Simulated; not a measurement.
# Ni (Im-3m): settings compared

The runs below take Ni through single point, relaxation of cell and atoms, with RPBE, PBE, PBE+D4+U.

Everything below comes from runs of the program. Logs are shortened: lines on timing, memory, paths and dates and some standing lists are left out, and cuts for length are marked.

**1. The crystal as given**

It takes space group Im-3m (No. 229, cubic). The conventional cell has a = 2.767 Å, b = 2.767 Å, c = 2.767 Å, α = 90.00°, β = 90.00°, γ = 90.00°. Around Ni (site symmetry m-3m) lie 8 Ni at 2.40 Å.

This isn't the form of Ni at room conditions, which is fcc.

**2. Single point, RPBE, collinear spin, ferromagnetic start**

The input, input.yaml:

```yaml
crystal:
  lattice:
    - [-1.38371547, 1.38371547, 1.38371547]
    - [1.38371547, -1.38371547, 1.38371547]
    - [1.38371547, 1.38371547, -1.38371547]
  atoms:
    - { symbol: Ni, position: [0.0, 0.0, 0.0], spin: 1.0 }
kpoints:
  mp_grid: { grid: [13, 13, 13] }
scf:
  occupations: { method: gaussian, width: 0.02 }
hamiltonian:
  xc: rpbe
  pseudopotentials: { kind: all_electron, lapw: { basis_error: 0.001 } }
magnetization:
  spin_polarized: true
output:
  forces: true
  stress: true
  eigenvalues: true
```

Potentials or basis: all-electron LAPW, scalar-relativistic.

Started as:

```bash
dft run input.yaml --threads 2 --pin off --max-ram 6144MiB --backend cpu --events-out ev --progress --plain --runs-dir out
```

What it wrote:

```text
Warning: RAYON_NUM_THREADS=2 ignored (pool sized by the plan → 2); use --threads N
LAPW: plane waves up to 9.432 Å⁻¹, error target 1.0e-3 eV per atom; small_component_spin mean_spin; Ni in spheres of 1.198 Å, 18 of its electrons in bands, Dirac shells [] (how accurate: hamiltonian.pseudopotentials.lapw.basis_error, Limitations)
Engine: dft, x86_64-unknown-linux-gnu
Pseudopotentials: kind: all_electron
Pseudopotential: Ni, LAPW, valence charge 18, lapw/all_electron/scalar/gaussian/Ni, Koelling and Harmon's equation, gaussian nucleus
Functional definition: RPBE
  parameter kappa = 0.804
  parameter beta = 0.06672455060314922
  exchange = rpbe_x(kappa = kappa, mu = beta*pi^2/3)
  correlation = pbe_c(beta = beta)
Crystal: 1 atoms, lattice volume = 10.597 Å³
Basis set: ecut = 338.91504210420766 eV, 141 PW (Γ), exchange–correlation at level 2
Bands: 14, of which v1, the nominal top of the filled ones, is band 9 counted from 1 (8 counted from 0)
Symmetry: 48 space group operations
Space group: Im-3m (ITA 229), of the structure as read, at distance tolerance 2.2e-5 Å
Magnetic group: BNS 229.140 (UNI 1642), of the structure as read, at distance tolerance 2.2e-5 Å
k-points: 84 of 2197
Non-local potential: Ni, projectors of the file, none
Initial density: superposition of atomic densities (chi_scale 0.1, normalization cell)
Starting moments: Σ|m| = 1 μB on 1 of 1 site
Initial wavefunctions: plane waves of lowest kinetic energy (no species holds an atomic orbital)
Functional: x = rpbe, c = pbe(β = 0.06672455060314922)
iter 1 solved again at ethr=1.84e-6 eV; its pass at ethr=1.00e-1 eV (dr2=3.32e-4 eV) is discarded
SCF iter   1: F=—  HF=-41387.738576 eV  |F-HF|=—  |Δ(HF+E_count)|=         —  Δρ=1.83e-2 (↑1.76e-2 ↓1.83e-2)  dr2=3.09e-4  dr2_m=3.11e-2  M=0.648 μB ∫|m|=0.677 μB  β_m=0.30  ethr=1.84e-6  ⟨swp⟩=4.2  Hψ=20114  notcnv=0
Mixer restart at iter 1: flushing history
preconditioner: auto → none  [metal: Δε(μ)=0.008 eV  Ē_g=17.182 eV  σ=0.020 eV  W_gap=0.20  n_scr=0 (ndim 8)  ℏωp=36.1 eV  f_vac=0.000  D(μ)=2.99/eV (n_scr^D=54)]
iter 2 solved again at ethr=1.15e-7 eV; its pass at ethr=1.72e-6 eV (dr2=2.07e-5 eV) is discarded
SCF iter   2: F=—  HF=-41387.745687 eV  |F-HF|=—  |Δ(HF+E_count)|=   7.11e-3  Δρ=1.31e-2 (↑1.31e-2 ↓1.31e-2)  dr2=2.07e-5  dr2_m=1.66e-2  M=0.636 μB ∫|m|=0.676 μB  β_m=0.65  ethr=1.15e-7  ⟨swp⟩=2.0  Hψ=11625  notcnv=0
SCF iter   3: F=—  HF=-41387.771473 eV  |F-HF|=—  |Δ(HF+E_count)|=   2.58e-2  Δρ=4.18e-3 (↑2.70e-3 ↓4.18e-3)  dr2=1.57e-3  dr2_m=4.75e-4  M=0.586 μB ∫|m|=0.650 μB  β_m=0.48  ethr=1.15e-7  ⟨swp⟩=3.6  Hψ=8608  notcnv=0
SCF iter   4: F=—  HF=-41387.754609 eV  |F-HF|=—  |Δ(HF+E_count)|=   1.69e-2  Δρ=3.06e-4 (↑2.54e-4 ↓3.06e-4)  dr2=5.24e-6  dr2_m=5.19e-6  M=0.593 μB ∫|m|=0.661 μB  β_m=0.56  ethr=1.15e-7  ⟨swp⟩=3.1  Hψ=8360  notcnv=0
SCF iter   5: F=—  HF=-41387.754896 eV  |F-HF|=—  |Δ(HF+E_count)|=         —  Δρ=1.16e-4 (↑6.87e-5 ↓1.16e-4)  dr2=2.48e-7  dr2_m=7.61e-7  M=0.593 μB ∫|m|=0.662 μB  β_m=0.78  ethr=2.91e-8  ⟨swp⟩=2.5  Hψ=6315  notcnv=0
the basis was enlarged: its passes take 607.9 KiB over the memory plan, 2 of 2 planned eigensolver slots
SCF iter   6: F=—  HF=-41387.754929 eV  |F-HF|=—  |Δ(HF+E_count)|=   3.28e-5  Δρ=4.45e-5 (↑4.45e-5 ↓4.41e-5)  dr2=1.03e-8  dr2_m=1.82e-7  M=0.593 μB ∫|m|=0.663 μB  β_m=0.85  ethr=1.38e-9  ⟨swp⟩=3.0  Hψ=6955  notcnv=0
SCF iter   7: F=—  HF=-41387.754929 eV  |F-HF|=—  |Δ(HF+E_count)|=   7.15e-7  Δρ=1.22e-5 (↑1.20e-5 ↓1.22e-5)  dr2=2.51e-10  dr2_m=1.41e-8  M=0.593 μB ∫|m|=0.663 μB  β_m=0.93  ethr=5.71e-11  ⟨swp⟩=3.0  Hψ=7004  notcnv=0
SCF iter   8: F=—  HF=-41387.754930 eV  |F-HF|=—  |Δ(HF+E_count)|=   3.10e-7  Δρ=2.43e-6 (↑2.32e-6 ↓2.43e-6)  dr2=3.38e-12  dr2_m=5.47e-10  M=0.593 μB ∫|m|=0.664 μB  β_m=0.96  ethr=1.39e-12  ⟨swp⟩=3.9  Hψ=7704  notcnv=0
SCF iter   9: F=-41387.754930 eV  HF=-41387.754930 eV  |F-HF|=1.17e-9  |Δ(HF+E_count)|=   3.77e-8  Δρ=8.11e-7 (↑7.99e-7 ↓8.11e-7)  dr2=2.82e-13  dr2_m=6.28e-11  M=0.593 μB ∫|m|=0.664 μB  ethr=1.00e-12  ⟨swp⟩=3.0  Hψ=7024  notcnv=0
SCF 1 converged in 9 iterations: F = -41387.754930 eV  dr2 = 2.82e-13
SCF converged after 9 iterations
Magnetization: 0.5927 μB (9.2963 up, 8.7037 down)
Absolute magnetization: 0.6636 μB (∫|ρ↑−ρ↓|)
Spin contamination: 0.0063 ħ² per cell (⟨S²⟩ above its minimum at these occupations)
Per-site moments (μB) at R_I (Å): [(0.6178221370395907, 1.1983327307729703)]
Free energy (F): -41387.754930 eV
Harris-Foulkes:  -41387.754930 eV  (|F-HF|=1.17e-9)
Internal energy: -41387.754613 eV  (E = F + TS)
E sigma→0 (E₀):  -41387.754771 eV
Entropy (-TS):   -0.000317 eV (-0.317 meV/atom)
Fermi energy:    18.906450 eV
--- Per-component energies (eV) ---
  E_band       = -269.290188
  E_kinetic    = 42053.311539
  E_xc         = -1736.405600
  E_electrostatic = -81704.660553  (all electrons and nuclei)
  E_smearing   = -0.000317  (= −TS)
  E_closure    = 0.000000  (closes the sum)
  E_atoms      = -41381.270808  (free atoms, spherical and without spin; not in F)
  Σ components = -41387.754930   (vs F -41387.754930, Δ=0.00e0)
  Basis errors (estimates in eV, not in F): energy 2.8e-4 per atom: plane waves 2.4e-4 (1.3e-4 summed), levels above the bands 0.0e0, relativity 1.4e-8, radial functions 3.6e-5, core shells 1.6e-9; eigenvalues (radial functions only) 3.7e-5; not estimated: angular momenta, meshes, grids; target (lapw.basis_error) 1.0e-3; muffin-tin radii Ni 1.198 Å
--- Forces (eV/Å), atoms counted from 1 ---
  atom   1  Ni    -0.00000000     0.00000000    -0.00000000
  max |Σ_I F_I| component: 1.08e-30 eV/Å
--- Stress (GPa, compression-positive) ---
       13.435680       0.000000      -0.000000
        0.000000      13.435680      -0.000000
       -0.000000      -0.000000      13.435680
  P = ⅓ Tr σ = 13.4357 GPa (134.357 kbar)
--- Band table (eV; the first three rows and the last of 168) ---
  k-point 0 ↑: bands = ["-84.7175", "-44.8841", "-44.8841", "-44.8841", "9.7626", "16.5034", "16.5034", "16.5034", "17.9914", "17.9914", "45.3764", "45.3764", "45.3764", "50.3568"]
  k-point 1 ↑: bands = ["-84.7151", "-44.8983", "-44.8890", "-44.8840", "10.0120", "16.4455", "16.4987", "16.6184", "17.9334", "17.9960", "43.4933", "44.9013", "45.0511", "48.9843"]
  k-point 2 ↑: bands = ["-84.7086", "-44.9377", "-44.9026", "-44.8838", "10.7370", "16.2871", "16.4661", "16.9463", "17.8162", "18.0114", "39.7887", "43.3747", "44.3883", "46.2297"]
  k-point 83 ↓: bands = ["-83.8645", "-44.3038", "-44.3016", "-44.3016", "14.9093", "14.9217", "19.3602", "19.3602", "19.4265", "27.8794", "29.0339", "29.0339", "34.8234", "35.4619"]
```

It took 6 s on 2 threads of Intel Xeon Platinum 8488C (Sapphire Rapids), shared host; peak memory 0.4 GiB.

What came out:

* Free energy: -41387.7549 eV
* Pressure: 13.4 GPa
* Band gap on the k mesh: none (metal or under the smearing width)
* Net moment: 0.59 μB per cell
* Absolute moment: 0.66 μB per cell
* Site moments: Ni +0.62 μB

Levels at points of the mesh, in eV from the Fermi level:
Spin up:
```
           k point  band 5  band 6  band 7  band 8  band 9  band 10  band 11  band 12  band 13  band 14
(0.00, 0.00, 0.00)   -9.14   -2.40   -2.40   -2.40   -0.92    -0.92    26.47    26.47    26.47    31.45
```
Spin down:
```csv
k point,band 5,band 6,band 7,band 8,band 9,band 10,band 11,band 12,band 13,band 14
"(0.00, 0.00, 0.00)",-9.18,-1.65,-1.65,-1.65,-0.40,-0.40,26.34,26.34,26.34,31.37
```

**3. Single point, PBE, collinear spin, ferromagnetic start**

input.yaml: that of step 2 with these lines changed.

```diff
@@ -12,3 +12,3 @@
 hamiltonian:
-  xc: rpbe
+  xc: pbe
   pseudopotentials: { kind: all_electron, lapw: { basis_error: 0.001 } }
```

Potentials or basis: all-electron LAPW, scalar-relativistic.

Started as:

```bash
dft run input.yaml --threads 2 --pin off --max-ram 6144MiB --backend cpu --events-out ev --progress --plain --runs-dir out
```

Wall time 6.3 s (2 threads of Intel Xeon Platinum 8488C (Sapphire Rapids), shared host); peak memory 0.4 GiB.

Results (log left out):

```
Free energy            : -41382.7502 eV
Pressure               : 7.7 GPa
Band gap on the k mesh : none (metal or under the smearing width)
Net moment             : 0.59 μB per cell
Absolute moment        : 0.66 μB per cell
Site moments           : Ni +0.62 μB
```

Levels at points of the mesh, in eV from the Fermi level:
Spin up:
| k point | band 6 | band 7 | band 8 | band 9 | band 10 | band 11 | band 12 | band 13 |
| --- | --- | --- | --- | --- | --- | --- | --- | --- |
| (0.00, 0.00, 0.00) | -2.40 | -2.40 | -2.40 | -0.90 | -0.90 | 26.50 | 26.50 | 26.50 |
Spin down:
| k point | band 6 | band 7 | band 8 | band 9 | band 10 | band 11 | band 12 | band 13 |
| --- | --- | --- | --- | --- | --- | --- | --- | --- |
| (0.00, 0.00, 0.00) | -1.67 | -1.67 | -1.67 | -0.39 | -0.39 | 26.40 | 26.40 | 26.40 |

**4. Relaxation of cell and atoms, PBE+D4+U**

The input, input.yaml:

```yaml
crystal:
  lattice:
    - [-1.38371547, 1.38371547, 1.38371547]
    - [1.38371547, -1.38371547, 1.38371547]
    - [1.38371547, 1.38371547, -1.38371547]
  atoms:
    - { symbol: Ni, position: [0.0, 0.0, 0.0] }
kpoints:
  mp_grid: { grid: [13, 13, 13] }
scf:
  occupations: { method: fermi_dirac, width: 0.02 }
hamiltonian:
  xc: pbe
  dispersion: d4
  pseudopotentials: { kind: all_electron, lapw: { basis_error: 0.001 } }
  hubbard:
    sites: [{ species: Ni, l: d, u_eff: 7 }]
    double_counting: fll
    projectors: ortho-atomic
output:
  forces: true
  stress: true
relax:
  f_tol: 0.01
  max_steps: 60
  cell: {}
```

Started as:

```bash
dft run input.yaml --threads 2 --pin off --max-ram 6144MiB --backend cpu --events-out ev --progress --plain --runs-dir out
```

Run time: 8.5 s. Hardware: 2 threads of Intel Xeon Platinum 8488C (Sapphire Rapids), shared host; peak memory 0.34 GiB.

The run converged. Its results:

- Free energy: -41379.9490 eV
- Relaxed volume: 10.54 Å³/atom
- Relaxed cell: a = 2.392 Å, b = 2.392 Å, c = 2.392 Å, α = 109.47°, β = 109.47°, γ = 109.47°
- Space group after relaxing (to 0.05 Å): Im-3m (No. 229)
- Energy gained by relaxing: 0.3 meV/atom
- Ionic steps: 4
- Pressure after relaxing: 0.0 GPa

The path:
```csv
step,energy change (eV),largest force (eV/Å),volume (Å³)
1,0.0000,0.0000,10.60
2,-0.0002,0.0000,10.57
3,-0.0003,0.0000,10.54
4,-0.0003,0.0000,10.54
```

Final structure:
```
CELL_PARAMETERS angstrom
-1.38102 1.38102 1.38102
1.38102 -1.38102 1.38102
1.38102 1.38102 -1.38102
ATOMIC_POSITIONS crystal
Ni 0.00000 0.00000 0.00000
```

Caveat: U is the effective U less J, on atomic orbitals that reach past the spheres; the run has no spin polarisation; the U is typed as a test and isn't derived for this compound. Spin polarisation is off, so any magnetic state and its effect on volume and gap are missing.

**5. Overview**

| task | level | spin | U | cell | cutoff (eV) | smearing | gap on the mesh (eV) | pressure (GPa) | moment (μB) |
| --- | --- | --- | --- | --- | --- | --- | --- | --- | --- |
| single point | RPBE | collinear, ferromagnetic start | - | as given | 339 | gaussian 0.02 eV | none | 13.4 | 0.59 |
| single point | PBE | collinear, ferromagnetic start | - | as given | 339 | gaussian 0.02 eV | none | 7.7 | 0.59 |
| relaxation of cell and atoms | PBE+D4+U | off | Ni d U = 7 eV | relaxed | - | fermi-dirac 0.02 eV | - | 0.0 | - |

Alike in all rows: potentials or basis all-electron LAPW, scalar-relativistic; k mesh 13 × 13 × 13; basis error allowed 0.001 eV/atom.

Caveats: U is the effective U less J, on atomic orbitals that reach past the spheres (some runs); the U is typed as a test and isn't derived for this compound (some runs).

Compare energies only between runs with the same functional and basis.
